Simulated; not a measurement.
A series in volume per atom on InSb

Results calculated with an electronic-structure code, not measured. Periodic Kohn-Sham DFT of a crystal at fixed atoms; pressure and stress are positive in compression; the energy is the free energy less that of spherical unpolarised free atoms; site moments are those in the method's own spheres, positive along +z.

Cell of the first row (space group Pmmn, No. 59):
```
CELL_PARAMETERS angstrom
5.24760 0.00000 0.00000
0.00000 5.59540 0.00000
0.00000 0.00000 3.00050
ATOMIC_POSITIONS crystal
In 0.00000 0.00000 0.00000
In 0.50000 0.50000 0.00000
Sb 0.50000 0.00000 0.83500
Sb 0.00000 0.50000 0.16500
```

Settings of every row: method all-electron LAPW; functional PBE; relativity scalar; k mesh 6x6x11; filling fermi-dirac; smearing width 0.08 eV; basis error target 1 meV/atom; nucleus gaussian.

Atom start moment: 0 on all atoms.

Limits: all rows lie far from zero pressure; no spin-orbit coupling on heavy atoms.

| row | volume per atom (Å³) | pressure (GPa) | energy less free atoms (eV/atom) |
| --- | --- | --- | --- |
| 1 | 22.025 | 26.372 | -2.8294 |
| 2 | 22.494 | 23.246 | -2.9019 |
| 3 | 22.963 | ? | ? |
| 4 | 23.197 | 19.113 | -2.9946 |
| 5 | 23.431 | 17.867 | -3.0216 |
| 6 | 23.666 | 16.682 | -3.0468 |
| 7 | 23.9 | 15.553 | -3.0704 |
| 8 | 24.369 | 13.457 | -3.1128 |
| 9 | 24.837 | 11.555 | -3.1493 |

Question: what pressure and energy less free atoms should row 3 give?

Worked fit of pressure. Take u = (V_r/V)^(2/3) − 1 with V_r = 23.549 Å³ an atom, which is twice the finite (Eulerian) strain; such expansions in the strain, on which the Birch-Murnaghan equation of state is built, carry the rest volume and the bulk modulus. The shown rows have u = 0.04561, 0.03103, 0.01009, 0.00335, -0.0033, -0.00981, -0.02256, -0.03488. Least squares give pressure = 17.2649 + 178.608 × u + 442.52 × u² + 425 × u³ GPa; a parabola predicts inner rows, each left out in turn, worse (root mean square 0.0067 against 0.0018 GPa). The rows lie off it by 0.000, 0.000, 0.000, -0.001, 0.002, -0.002, 0.001, 0.000. The withheld row has u = 0.01694, so the fit gives 17.2649 + 178.608 × (0.01694) + 442.52 × (0.01694)² + 425 × (0.01694)³ = 20.420 GPa.

The calculation gave 20.422 GPa. The fit lies 0.002 GPa (0.013 % of the column's range) below it; its largest miss of a shown row is 0.002 GPa.

Worked fit of energy less free atoms. Take u = (V_r/V)^(2/3) − 1 with V_r = 23.549 Å³ an atom, which is twice the finite (Eulerian) strain; such expansions in the strain, on which the Birch-Murnaghan equation of state is built, carry the rest volume and the bulk modulus. The shown rows have u = 0.04561, 0.03103, 0.01009, 0.00335, -0.0033, -0.00981, -0.02256, -0.03488. Least squares give energy less free atoms = −3.03448 + 3.8041 × u + 14.9 × u² + 6.2 × u³ eV/atom; a parabola predicts inner rows, each left out in turn, worse (root mean square 0.00011 against 5.1e-05 eV/atom). The rows lie off it by 0.0000, 0.0000, 0.0000, 0.0000, 0.0001, 0.0000, 0.0000, 0.0000. The withheld row has u = 0.01694, so the fit gives −3.03448 + 3.8041 × (0.01694) + 14.9 × (0.01694)² + 6.2 × (0.01694)³ = -2.9657 eV/atom.

The calculation gave -2.9657 eV/atom. The fit meets it to the printed digit.

Run times: 9 timed runs behind this (inputs of 4 atoms) took 88 s to 2.6 min of wall time each (median 1.8 min), on one thread of Arm Neoverse V1 or Intel Xeon Platinum 8488C (Sapphire Rapids). Launch command: `dft run input.yaml --threads 1 --pin off --max-ram 4096MiB --backend cpu --events-out ev --progress --plain --runs-dir out`. The hosts were shared with other jobs. The program was a development build.
